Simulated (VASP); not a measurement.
# Ba7H16 (a cell with a defect) in VASP: a series of runs

The runs below take Ba7H16 (a cell with a defect) through electric field gradients, with PBE.

Program: VASP 6.6.1. These are calculated values, not measurements. Logs are shortened: lines on timing, memory, paths and dates and some standing lists are left out, and cuts for length are marked.

## (1) The cell of the first run

The cell holds a defect, 23 atoms: a = 8.895 Å, b = 10.387 Å, c = 7.969 Å, α = 56.13°, β = 75.81°, γ = 48.06°.

## (2) Electric field gradients, PBE (Ba vacancy, charge -2, host positions)

Contents of INCAR:

```
SYSTEM = Ba7H16
PREC = Accurate
ENCUT = 520
EDIFF = 1E-8
ISMEAR = -1
SIGMA = 0.01
LREAL = Auto
LASPH = .True.
NELM = 100
ALGO = Fast
ISIF = 2
LWAVE = .False.
LCHARG = .False.
GGA = PE
LEFG = .True.
NELECT = 88.0
NBANDS = 60
```

Contents of KPOINTS:

```
Automatic mesh
0
Gamma
  3 3 3
  0 0 0
```

Contents of POSCAR:

```
Ba7H16
1.0
    0.0000000000      4.1680000000      7.8580000000
    6.7920000000      0.0000000000      7.8580000000
    6.7920000000      4.1680000000      0.0000000000
Ba H
7 16
Direct
    0.9391700000      0.9494600000      0.3108300000
    0.4494600000      0.9391700000      0.3005400000
    0.9494600000      0.4391700000      0.8005400000
    0.0505400000      0.5608300000      0.1994600000
    0.5505400000      0.0608300000      0.6994600000
    0.0608300000      0.0505400000      0.6891700000
    0.5608300000      0.5505400000      0.1891700000
    0.1905000000      0.9835000000      0.0595000000
    0.6905000000      0.4835000000      0.5595000000
    0.4835000000      0.1905000000      0.2665000000
    0.9835000000      0.6905000000      0.7665000000
    0.0165000000      0.3095000000      0.2335000000
    0.5165000000      0.8095000000      0.7335000000
    0.3095000000      0.5165000000      0.4405000000
    0.8095000000      0.0165000000      0.9405000000
    0.2587500000      0.6547500000      0.9912500000
    0.7587500000      0.1547500000      0.4912500000
    0.1547500000      0.2587500000      0.5952500000
    0.6547500000      0.7587500000      0.0952500000
    0.3452500000      0.2412500000      0.9047500000
    0.8452500000      0.7412500000      0.4047500000
    0.2412500000      0.8452500000      0.5087500000
    0.7412500000      0.3452500000      0.0087500000
```

Potentials or basis: VASP PAW PBE potentials, release 64 (Ba_sv, H).

Run with:

```sh
$ cat potpaw_PBE.64/Ba_sv/POTCAR potpaw_PBE.64/H/POTCAR > POTCAR
$ mpirun -np 1 vasp_std > vasp.out
```

OUTCAR:

```text
SYSTEM = Ba7H16
   PREC = Accurate
   ENCUT = 520
   EDIFF = 1E-8
   ISMEAR = -1
   LREAL = Auto
   LASPH = .True.
   NELM = 100
   ISIF = 2
   GGA = PE
   NELECT = 88.0

 ion  position               nearest neighbor table
   1  0.939  0.949  0.311-  21 2.50  17 2.63  22 2.68  23 2.68   8 2.68   5 4.03   4 4.03   6 4.24
                             7 4.24   2 4.45   3 4.45   3 4.45   2 4.45   6 4.46   7 4.46
   2  0.449  0.939  0.301-  22 2.50  19 2.63  21 2.68  20 2.68  10 2.68   7 4.03   6 4.03   3 4.17
                             3 4.17   4 4.24   5 4.24   1 4.45   1 4.45   5 4.46   4 4.46
   3  0.949  0.439  0.801-  23 2.50  18 2.63  21 2.68  20 2.68  11 2.68   7 4.03   6 4.03   2 4.17
                             2 4.17   5 4.24   4 4.24   1 4.45   1 4.45   5 4.46   4 4.46
   4  0.051  0.561  0.199-  16 2.50  21 2.63  19 2.68  18 2.68  12 2.68   1 4.03   5 4.17   5 4.17
                             2 4.24   3 4.24   7 4.45   6 4.45   7 4.45   6 4.45   3 4.46   2 4.46
   5  0.551  0.061  0.699-  17 2.50  20 2.63  19 2.68  18 2.68  13 2.68   1 4.03   4 4.17   4 4.17
                             3 4.24   2 4.24   6 4.45   7 4.45   6 4.45   7 4.45   2 4.46   3 4.46
   6  0.061  0.051  0.689-  18 2.50  22 2.63  16 2.68  17 2.68  15 2.68   3 4.03   2 4.03   7 4.17
                             7 4.17   1 4.24   5 4.45   4 4.45   4 4.45   5 4.45   1 4.46
   7  0.561  0.551  0.189-  19 2.50  23 2.63  16 2.68  17 2.68  14 2.68   3 4.03   2 4.03   6 4.17
                             6 4.17   1 4.24   4 4.45   5 4.45   4 4.45   5 4.45   1 4.46
   8  0.191  0.983  0.059-   1 2.68
   9  0.691  0.483  0.559-
  10  0.483  0.191  0.267-   2 2.68
  11  0.983  0.691  0.767-   3 2.68
  12  0.017  0.309  0.233-   4 2.68
  13  0.517  0.809  0.733-   5 2.68
  14  0.309  0.517  0.441-   7 2.68
  15  0.809  0.017  0.941-   6 2.68
  16  0.259  0.655  0.991-   4 2.50   6 2.68   7 2.68
  17  0.759  0.155  0.491-   5 2.50   1 2.63   6 2.68   7 2.68
  18  0.155  0.259  0.595-   6 2.50   3 2.63   5 2.68   4 2.68
  19  0.655  0.759  0.095-   7 2.50   2 2.63   5 2.68   4 2.68
  20  0.345  0.241  0.905-   5 2.63   3 2.68   2 2.68
  21  0.845  0.741  0.405-   1 2.50   4 2.63   3 2.68   2 2.68
  22  0.241  0.845  0.509-   2 2.50   6 2.63   1 2.68
  23  0.741  0.345  0.009-   3 2.50   7 2.63   1 2.68

  LATTYP: Found a face centered orthorhombic cell.
 ALAT       =     8.3360000000
 B/A-ratio  =     1.6295585413
 C/A-ratio  =     1.8853166987

  Lattice vectors:

 A1 = (   6.7920000000,   0.0000000000,  -7.8580000000)
 A2 = (   0.0000000000,   4.1680000000,  -7.8580000000)
 A3 = (   6.7920000000,   4.1680000000,   0.0000000000)

Analysis of symmetry for initial positions (statically):
[... 807 lines left out ...]
  -------------------------------------------------------------------------------------
  Total        6.8132873      4.5313391      7.9330505      0.0000000      0.0000000     -0.2710737
  in kB       24.5357804     16.3181055     28.5682338      0.0000000      0.0000000     -0.9761816
  external PRESSURE =      23.1407066 kB  Pullay stress =       0.0000000 kB

 VOLUME and BASIS-vectors are now :
 -----------------------------------------------------------------------------
  energy-cutoff  :      520.00
  volume of cell :      444.91
      direct lattice vectors                 reciprocal lattice vectors
     0.000000000  4.168000000  7.858000000    -0.073616019  0.119961612  0.063629422
     6.792000000  0.000000000  7.858000000     0.073616019 -0.119961612  0.063629422
     6.792000000  4.168000000  0.000000000     0.073616019  0.119961612 -0.063629422

 POSITION                                       TOTAL-FORCE (eV/Angst)
 -----------------------------------------------------------------------------------
      8.55989      5.21000     14.84085        -0.013114     -0.000000      0.111887
      8.42011      3.12600     10.91185        -0.017714      0.011163      0.129821
      8.42011      7.29400     10.91185        -0.017714     -0.011163      0.129821
      5.16389      1.04200      4.80415        -0.452059     -0.000000      0.410200
      5.16389      5.21000      4.80415         0.500625     -0.000000      0.319418
      5.02411      3.12600      0.87515        -0.155210      0.100165     -0.574750
[... 15 lines left out ...]
      9.19637      3.12600      8.53772         0.210533     -0.357105     -0.014098
      2.40437      3.12600      8.53772         0.210533      0.357105     -0.014098
 -----------------------------------------------------------------------------------
    total drift:                               -0.000315     -0.000001     -0.000460

  FREE ENERGIE OF THE ION-ELECTRON SYSTEM (eV)
  ---------------------------------------------------
  free  energy   TOTEN  =       -73.1847369159 eV

  energy  without entropy=      -73.1847369159  energy(sigma->0) =      -73.18473692

 Electric field gradients (V/A^2)
---------------------------------------------------------------------
 ion       V_xx      V_yy      V_zz      V_xy      V_xz      V_yz
---------------------------------------------------------------------
   1      49.156    10.081   -59.237    -0.000   -29.077     0.000
   2      51.214    34.073   -85.287    -1.905    21.828    16.339
   3      51.214    34.073   -85.287     1.905    21.828   -16.340
   4      31.580    40.229   -71.810     0.000    17.342    -0.000
   5       9.094    41.317   -50.410     0.000     9.289    -0.000
   6      29.181    36.397   -65.579    14.726   -21.619    20.074
[... 15 lines left out ...]
  22       0.283    -1.324     1.041     0.472    -0.508     1.038
  23       0.283    -1.324     1.041    -0.473    -0.508    -1.038
---------------------------------------------------------------------

 Electric field gradients after diagonalization (V/A^2)
 (convention: |V_zz| > |V_xx| > |V_yy|)
----------------------------------------------------------------------
 ion       V_xx      V_yy      V_zz     asymmetry (V_yy - V_xx)/ V_zz
----------------------------------------------------------------------
   1      56.463    10.081   -66.544       0.697
   2      54.641    36.214   -90.856       0.203
   3      54.641    36.214   -90.856       0.203
   4      40.229    34.412   -74.641       0.078
   5      41.317    10.510   -51.827       0.594
   6      48.021    26.942   -74.963       0.281
[... 15 lines left out ...]
  22       1.518     0.377    -1.894       0.602
  23       1.518     0.377    -1.895       0.602
----------------------------------------------------------------------

           NMR quadrupolar parameters

 Cq : quadrupolar parameter    Cq=e*Q*V_zz/h
 eta: asymmetry parameters     (V_yy - V_xx)/ V_zz
 Q  : nuclear electric quadrupole moment in mb (millibarn)
----------------------------------------------------------------------
 ion       Cq(MHz)       eta       Q (mb)
----------------------------------------------------------------------
   1      -0.161       0.697       1.000
   2      -0.220       0.203       1.000
   3      -0.220       0.203       1.000
   4      -0.180       0.078       1.000
   5      -0.125       0.594       1.000
   6      -0.181       0.281       1.000
[... 15 lines left out ...]
  22      -0.005       0.602       1.000
  23      -0.005       0.602       1.000
----------------------------------------------------------------------
```

It took 13 min on 1 thread of Intel Xeon 6975P-C (Granite Rapids), shared host; peak memory 0.77 GiB.

What came out:

- Free energy: -73.1847 eV
- Largest force: 0.615 eV/Å
- Band gap on the k mesh: 2.58 eV, indirect (least direct gap 2.82 eV)

Forces on the atoms (eV/Å):
```
Ba  -0.013  0.000  0.112
Ba  -0.018  0.011  0.130
Ba  -0.018 -0.011  0.130
Ba  -0.452  0.000  0.410
Ba   0.501  0.000  0.319
Ba  -0.155  0.100 -0.575
Ba  -0.155 -0.100 -0.575
H   -0.180  0.000  0.158
H   -0.366  0.000  0.495
H    0.400  0.379 -0.234
H    0.400 -0.379 -0.234
H   -0.116  0.000 -0.097
H   -0.024  0.000  0.034
H   -0.215 -0.339 -0.226
H   -0.215  0.339 -0.226
H    0.386  0.000  0.386
H   -0.117  0.000  0.337
H    0.047  0.029  0.318
H    0.047 -0.029  0.318
H   -0.110  0.000 -0.581
H   -0.047  0.000 -0.371
H    0.211 -0.357 -0.014
H    0.211  0.357 -0.014
```

Electric field gradients, principal values (V/Å²):
| atom | Vxx | Vyy | Vzz |
| --- | --- | --- | --- |
| 1 Ba | 10.081 | 56.463 | -66.544 |
| 2 Ba | 36.214 | 54.641 | -90.856 |
| 3 Ba | 36.214 | 54.641 | -90.856 |
| 4 Ba | 34.412 | 40.229 | -74.641 |
| 5 Ba | 10.510 | 41.317 | -51.827 |
| 6 Ba | 26.942 | 48.021 | -74.963 |
| 7 Ba | 26.941 | 48.022 | -74.963 |
| 8 H | -0.055 | -0.172 | 0.227 |
| 9 H | 0.569 | 0.690 | -1.259 |
| 10 H | 0.290 | 0.602 | -0.892 |
| 11 H | 0.290 | 0.602 | -0.892 |
| 12 H | -0.036 | -0.155 | 0.191 |
| 13 H | -0.028 | -0.113 | 0.141 |
| 14 H | 0.283 | 0.587 | -0.869 |
| 15 H | 0.282 | 0.587 | -0.868 |
| 16 H | 0.186 | 1.826 | -2.012 |
| 17 H | -0.345 | -0.685 | 1.030 |
| 18 H | -0.340 | -0.682 | 1.022 |
| 19 H | -0.340 | -0.682 | 1.022 |
| 20 H | 0.484 | 0.895 | -1.379 |
| 21 H | -0.303 | -0.691 | 0.994 |
| 22 H | 0.377 | 1.518 | -1.894 |
| 23 H | 0.377 | 1.518 | -1.895 |

Caveat: the cell carries a net charge on a neutralising background, which shifts energy and pressure; the cell is charged against a uniform background, so pressure and absolute levels hang on convention; spin-orbit coupling is left out, which moves the levels of the heavy elements.

## (3) Electric field gradients, PBE (H vacancy, charge +1, host positions)

Contents of INCAR:

```
SYSTEM = Ba8H15
PREC     = Accurate       ! precision mode
ENCUT    = 520            ! plane-wave cutoff, eV
EDIFF    = 1E-8           ! SCF threshold, eV
ISMEAR   = -1             ! smearing method
SIGMA    = 0.01           ! smearing width, eV
LREAL    = Auto         
LASPH    = .TRUE.         ! aspherical terms in the spheres
NELM     = 100            ! most SCF steps
ALGO     = Fast           ! electronic algorithm
ISIF     = 2              ! what is computed and relaxed
LWAVE    = .FALSE.        ! write WAVECAR
LCHARG   = .FALSE.        ! write CHGCAR
GGA      = PE             ! functional
LEFG     = .TRUE.       
NELECT   = 94.0         
NBANDS   = 64             ! bands
```

Contents of KPOINTS:

```
Automatic mesh
0
G
  3 3 3
  0 0 0
```

Edit POSCAR of step 2 so:

```diff
@@ -1,2 +1,2 @@
-Ba7H16
+Ba8H15
 1.0
@@ -6,4 +6,5 @@
 Ba H
-7 16
+8 15
 Direct
+    0.4391700000      0.4494600000      0.8108300000
     0.9391700000      0.9494600000      0.3108300000
@@ -23,3 +24,2 @@
     0.8095000000      0.0165000000      0.9405000000
-    0.2587500000      0.6547500000      0.9912500000
     0.7587500000      0.1547500000      0.4912500000
```

Potentials or basis: VASP PAW PBE potentials, release 64 (Ba_sv, H).

Run with:

```sh
$ cat potpaw_PBE.64/Ba_sv/POTCAR potpaw_PBE.64/H/POTCAR > POTCAR
$ mpirun -np 1 vasp_std > vasp.out
```

OUTCAR:

```text
SYSTEM = Ba8H15
   PREC = Accurate
   ENCUT = 520
   EDIFF = 1E-8
   ISMEAR = -1
   LREAL = Auto
   LASPH = .TRUE.
   NELM = 100
   ISIF = 2
   GGA = PE
   NELECT = 94.0

 ion  position               nearest neighbor table
   1  0.439  0.449  0.811-  20 2.50  22 2.68  23 2.68  10 2.68   5 4.03   6 4.03   2 4.17   2 4.17
                             7 4.24   8 4.24   3 4.45   4 4.45   3 4.45   4 4.45   8 4.46   7 4.46
   2  0.939  0.949  0.311-  21 2.50  17 2.63  22 2.68  23 2.68   9 2.68   6 4.03   5 4.03   1 4.17
                             1 4.17   7 4.24   8 4.24   4 4.45   3 4.45   4 4.45   3 4.45   7 4.46
   3  0.449  0.939  0.301-  22 2.50  19 2.63  21 2.68  20 2.68  11 2.68   8 4.03   7 4.03   4 4.17
                             4 4.17   5 4.24   6 4.24   2 4.45   1 4.45   2 4.45   1 4.45   6 4.46
   4  0.949  0.439  0.801-  23 2.50  18 2.63  21 2.68  20 2.68  12 2.68   8 4.03   7 4.03   3 4.17
                             3 4.17   6 4.24   5 4.24   1 4.45   2 4.45   1 4.45   2 4.45   5 4.46
   5  0.051  0.561  0.199-  21 2.63  19 2.68  18 2.68  13 2.68   1 4.03   2 4.03   6 4.17   6 4.17
                             3 4.24   4 4.24   8 4.45   7 4.45   8 4.45   7 4.45   4 4.46   3 4.46
   6  0.551  0.061  0.699-  17 2.50  20 2.63  19 2.68  18 2.68  14 2.68   2 4.03   1 4.03   5 4.17
                             5 4.17   4 4.24   3 4.24   7 4.45   8 4.45   7 4.45   8 4.45   3 4.46
   7  0.061  0.051  0.689-  18 2.50  22 2.63  17 2.68  16 2.68   3 4.03   4 4.03   8 4.17   8 4.17
                             2 4.24   1 4.24   6 4.45   5 4.45   5 4.45   6 4.45   2 4.46   1 4.46
   8  0.561  0.551  0.189-  19 2.50  23 2.63  17 2.68  15 2.68   3 4.03   4 4.03   7 4.17   7 4.17
                             1 4.24   2 4.24   5 4.45   6 4.45   6 4.45   5 4.45   1 4.46   2 4.46
   9  0.191  0.983  0.059-   2 2.68
  10  0.691  0.483  0.559-   1 2.68
[... 917 lines left out ...]
   3      36.647    29.279   -65.926     0.840    22.820     0.301
   4      36.647    29.279   -65.926    -0.839    22.820    -0.301
   5     -35.057   -55.707    90.764     0.000   -45.857    -0.000
   6      34.553    37.571   -72.124     0.000    21.007    -0.000
[... 15 lines left out ...]
  22      -0.299    -0.679     0.977     0.029    -0.154    -0.055
  23      -0.299    -0.679     0.977    -0.029    -0.154     0.054
---------------------------------------------------------------------

 Electric field gradients after diagonalization (V/A^2)
 (convention: |V_zz| > |V_xx| > |V_yy|)
----------------------------------------------------------------------
 ion       V_xx      V_yy      V_zz     asymmetry (V_yy - V_xx)/ V_zz
----------------------------------------------------------------------
   1    -144.238   -44.785   189.023       0.526
   2      38.919    38.297   -77.216       0.008
   3      41.559    29.215   -70.774       0.174
   4      41.559    29.215   -70.774       0.174
   5     -55.707   -49.996   105.703       0.054
   6      38.541    37.571   -76.112       0.013
[... 15 lines left out ...]
  22      -0.682    -0.316     0.998       0.367
  23      -0.682    -0.316     0.998       0.367
----------------------------------------------------------------------

           NMR quadrupolar parameters

 Cq : quadrupolar parameter    Cq=e*Q*V_zz/h
 eta: asymmetry parameters     (V_yy - V_xx)/ V_zz
 Q  : nuclear electric quadrupole moment in mb (millibarn)
----------------------------------------------------------------------
 ion       Cq(MHz)       eta       Q (mb)
----------------------------------------------------------------------
   1       0.457       0.526       1.000
   2      -0.187       0.008       1.000
   3      -0.171       0.174       1.000
   4      -0.171       0.174       1.000
   5       0.256       0.054       1.000
   6      -0.184       0.013       1.000
[... 15 lines left out ...]
  22       0.002       0.367       1.000
  23       0.002       0.367       1.000
----------------------------------------------------------------------
```

stdout:

```text
[... 47 lines left out ...]
 num prob  num prob  num prob  num prob  num prob  num prob  num prob  num prob  num prob  num prob  num prob  num prob  num prob  num prob  num prob  num prob  num prob  num prob  num prob  num prob  num prob  num prob  num prob  num prob  num prob  num prob  num prob  num prob  num prob  num prob  num prob  num prob  num prob  num prob  num prob  num prob  num prob  num prob  num prob  num prob  num prob  num prob  num prob  num prob  num prob  num prob  num prob  num prob  num prob  num prob  num prob  num prob  num prob  num prob  num prob  num prob  num prob  num prob  num prob  num prob  num prob  num pr
```

It took 21 min on 1 thread of Intel Xeon 6975P-C (Granite Rapids), shared host; peak memory 0.75 GiB.

What came out:

- Free energy: -78.4444 eV
- Largest force: 0.610 eV/Å
- Band gap on the k mesh: 2.12 eV, indirect (least direct gap 2.14 eV)

Forces in eV/Å, atoms in the order of the input:
```
Ba  -0.560  0.000  0.097
Ba   0.184  0.000  0.128
Ba  -0.026 -0.012  0.159
Ba  -0.026  0.012  0.159
Ba   0.160  0.000 -0.589
Ba   0.013  0.000 -0.215
Ba   0.115 -0.467  0.317
Ba   0.115  0.467  0.317
H   -0.312  0.000 -0.016
H   -0.255  0.000  0.027
H    0.256 -0.192  0.302
H    0.256  0.192  0.302
H    0.020  0.000 -0.129
H   -0.090  0.000 -0.322
H    0.006 -0.135 -0.049
H    0.006  0.135 -0.049
H   -0.016  0.000  0.390
H   -0.002 -0.119  0.263
H   -0.002  0.119  0.263
H   -0.028  0.000 -0.206
H   -0.145  0.000 -0.300
H    0.165  0.136 -0.425
H    0.165 -0.136 -0.425
```

Levels at points of the mesh, in eV from the valence-band top:
```tsv
k point	band 45	band 46	band 47	band 48	band 49	band 50
(0.00, 0.00, 0.00)	-0.46	-0.15	0.00	2.23	3.48	3.56
```

Electric field gradients, principal values (V/Å²):
| atom | Vxx | Vyy | Vzz |
| --- | --- | --- | --- |
| 1 Ba | -44.785 | -144.238 | 189.023 |
| 2 Ba | 38.297 | 38.919 | -77.216 |
| 3 Ba | 29.215 | 41.559 | -70.774 |
| 4 Ba | 29.215 | 41.559 | -70.774 |
| 5 Ba | -49.996 | -55.707 | 105.703 |
| 6 Ba | 37.571 | 38.541 | -76.112 |
| 7 Ba | -45.307 | -115.609 | 160.916 |
| 8 Ba | -45.307 | -115.609 | 160.916 |
| 9 H | -0.054 | -0.138 | 0.192 |
| 10 H | -0.047 | -0.163 | 0.210 |
| 11 H | -0.085 | -0.155 | 0.240 |
| 12 H | -0.084 | -0.155 | 0.240 |
| 13 H | -0.053 | -0.163 | 0.216 |
| 14 H | -0.065 | -0.153 | 0.217 |
| 15 H | -0.047 | -0.193 | 0.240 |
| 16 H | -0.046 | -0.193 | 0.240 |
| 17 H | -0.371 | -0.651 | 1.022 |
| 18 H | -0.352 | -0.691 | 1.044 |
| 19 H | -0.352 | -0.691 | 1.044 |
| 20 H | -0.351 | -0.699 | 1.050 |
| 21 H | -0.336 | -0.693 | 1.030 |
| 22 H | -0.316 | -0.682 | 0.998 |
| 23 H | -0.316 | -0.682 | 0.998 |

Caveat: the cell carries a net charge on a neutralising background, which shifts energy and pressure; the cell is charged against a uniform background, so pressure and absolute levels hang on convention; spin-orbit coupling is left out, which moves the levels of the heavy elements.
